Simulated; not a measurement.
## ZrOs under pressure: fit and missing row

ZrOs, Pm-3m, a = 3.273 Å. The structure is a COD entry; whether it is the stable form wasn't checked. The program: r2SCAN, PAW, 500 eV, Γ-centred 14×14×14 mesh on 2 atoms, Gaussian smearing 0.10 eV; no spin polarisation. Cell and atoms are relaxed at each pressure, and no other structure is tried, so the rows at high pressure may lie past a change of phase.

| V (Å³/atom) | P (GPa) |
| --- | --- |
| ? | 60.00 |
| 15.712 | 30.00 |
| 16.501 | 15.00 |
| 16.940 | 8.00 |
| 17.296 | 3.00 |
| 17.530 | 0.00 |
| 17.782 | -3.01 |

Task: Take V0 = 17.530 Å³/atom, fit the third-order Birch–Murnaghan form to the other rows, and predict the missing volume.

Result: With the Eulerian strain f = ½[(V0/V)^(2/3) − 1] and y = P/[3f(1 + 2f)^(5/2)], the form is the line y = B0 + 1.5 B0 (B0′ − 4) f. Rows (f, y): 0.03786, 220.1; 0.02058, 219.6; 0.01154, 218.3; 0.00450, 217.3; -0.00474, 216.8. Means f = 0.01395, y = 218.42; Σ(Δf)² = 0.001060, ΣΔfΔy = 0.08914; the slope is their ratio. y = 217.2 + 84.09 f GPa, so B0 = 217.2 GPa and B0′ = 4 + 2 × (84.09)/(3 × 217.2) = 4.26. P = 60.00 GPa is met at f = 0.06589 (y = 222.74), so V = V0 (1 + 2f)^(−3/2) = 14.559 Å³/atom. The run gave 14.523 Å³/atom, so the fit is 0.036 Å³/atom too high, 1.1 % of the span of the series, against an rms of 0.002 Å³/atom on the fitted rows. The row lies outside the fitted range. The points of y bend away from a line: a fourth-order term fitted to them gives P = 60.48 GPa at this row's volume (the line 61.13, the run 60.00).

Spin–orbit coupling is left out, which can shift energies with elements as heavy as these.

Run times: 7 of the runs behind this (inputs of 2 atoms) took 25 to 77 s of wall time each (median 28 s), on one thread of Arm Neoverse N1 or Arm Neoverse V2. For example: r2SCAN cell relaxation, 77 s. Launch command: `dft run input.yaml --threads 1 --pin off --max-ram 2560MiB --backend cpu --events-out ev --progress --plain --runs-dir out`. The hosts were shared, and the program was a development build.
